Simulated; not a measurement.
CdPd: a sweep of one setting

```
CELL_PARAMETERS angstrom
3.02760 0.00000 0.00000
0.00000 3.02760 0.00000
0.00000 0.00000 3.63100
ATOMIC_POSITIONS crystal
Cd 0.00000 0.00000 0.00000
Pd 0.50000 0.50000 0.50000
```

Atoms are numbered in the order listed.

The geometry is COD entry 1524979, unchecked; take it as a test cell.

Spin polarisation is left out, and whether a magnetic state lies lower isn't shown here.

The calculation used DFT, PBE, PAW with the program's default frozen-core files, scalar-relativistic.

Sampling and basis: a Γ-centred 11×11×9 k mesh, Fermi–Dirac smearing of 0.05 eV, cutoff 420 eV, no spin polarisation. One setting is then changed at a time.

| k mesh | free energy less the base's (meV/atom) | P (GPa) | Vzz Cd1 (10²¹ V/m²) |
| --- | --- | --- | --- |
| 11×11×9 (base) | 0.0 | 6.14 | -3.96 |
| 3×3×3 | -35.0 | 6.66 | -3.87 |
| 6×6×4 | -5.7 | 6.29 | -3.91 |
| 8×8×7 | 9.6 | 6.21 | -2.94 |
| 15×15×13 | 1.9 | 6.18 | -3.67 |

Run times: 5 timed runs behind this (inputs of 2 atoms) took 2.5 to 15 s of wall time each (median 4.2 s), on one thread of Arm Neoverse V1. The hosts were shared with other jobs. The program was a development build.
